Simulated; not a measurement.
How the gradients follow the element M in K2TiSi3O9 and its analogues

Level of theory: DFT, PBE, plane waves and PAW, scalar-relativistic, 420 eV cutoff. The cells come from the COD and the Materials Project (computed, not necessarily observed phases), with the atoms as given or relaxed (PBE, cell held). Calculated pressures reach 3 GPa in size in them. Spin–orbit coupling is left out. All compounds take space group P6_3/m with the same Wyckoff sites and nearly the same cell shape, and differ in the element M (Ti, Zr, Sn). Sites are named by their Wyckoff letter. V_zz in 10²¹ V/m².

| M | compound | source | cell edges (Å) | first shell of Si on h | Si on h: V_zz (η) | K on f: V_zz (η) | M on b: V_zz (η) |
| --- | --- | --- | --- | --- | --- | --- | --- |
| Ti | K2TiSi3O9 | MP | 6.870, 10.079 | 4 O at 1.62–1.67 Å | ? | ? | ? |
| Zr | K2ZrSi3O9 | COD, relaxed | 6.936, 10.182 | 4 O at 1.61–1.66 Å | 3.13 (0.95) | 2.82 (0.00) | -0.24 (0.00) |
| Sn | K2Si3SnO9 | MP | 6.969, 10.171 | 4 O at 1.62–1.67 Å | 3.18 (0.84) | 2.74 (0.00) | -2.11 (0.00) |

(1) Estimate the values withheld for K2TiSi3O9.

## Answers

(1) Si on h: 3.29 (0.92); K on f: 2.55 (0.00); Ti on b: -1.17 (0.00). Where η is near 1 the sign of V_zz means little.

Run times: 3 timed runs behind this (inputs of 30 atoms) took 35 s to 2.7 min of wall time each, on one thread of various AMD EPYC and Arm Neoverse processors. Launch command of the longest: `dft run input.yaml --threads 1 --pin off --max-ram 3072MiB --backend cpu --events-out ev --progress --plain --runs-dir out`. The hosts were shared with other jobs. The program was a development build.
